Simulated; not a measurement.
## All-electron card of LaS

```yaml
crystal:
  lattice:
    - [0.00000, 2.92100, 2.92100]
    - [2.92100, 0.00000, 2.92100]
    - [2.92100, 2.92100, 0.00000]
  atoms:
    - { symbol: La, position: [0.00000, 0.00000, 0.00000] }
    - { symbol: S, position: [0.50000, 0.50000, 0.50000] }
```

Atom numbers follow the list: La1, S2.

The cell is COD entry 9008660, as deposited and not checked against the literature; nothing was relaxed. It is an old determination, and later ones may differ.

No spin–orbit coupling, which matters for the heavy atoms here.

All numbers are computed: DFT, PBE, all-electron LAPW, scalar-relativistic; DFT, PBE, PAW with the program's default frozen-core files, scalar-relativistic.

For LAPW: a Γ-centred 9×9×9 k mesh, Fermi–Dirac smearing of 0.03 eV, basis error target 0.5 meV/atom, no spin polarisation. PAW takes a cutoff of 420 eV at this cell. The runs share mesh, smearing and spin set-up. Values come from LAPW unless marked.

```json
{
 "Pressure at this cell": "1.74 GPa",
 "Density of states at the Fermi level (0.2 eV bin)": "1.37 states/eV per cell",
 "Volume per atom": "24.92 Å³"
}
```

(1) Give the computed value. Bader charges (from the PAW run).

(2) Give the computed value. Löwdin charges (with 0.06 e of the cell spilling out of the atomic basis, so their sizes and signs hang on that basis).

(3) Band gap: what does the calculation give?

Answers

(1) La1 +1.50, S2 -1.50 e.

(2) La1 0.25, S2 -0.20 e.

(3) none: with an odd electron count and no spin polarisation the bands can't all be full, a metal in this set-up (spin order or a larger cell could open a gap).

Of two timed runs behind this (inputs of 2 atoms), the shorter needed 13 s of wall time and the longer 15 s, on one thread (processor not recorded). Launch command: `dft run input.yaml --threads 1 --pin off --max-ram 2048MiB --backend cpu --events-out ev --progress --plain --runs-dir out`. The program was a development build.
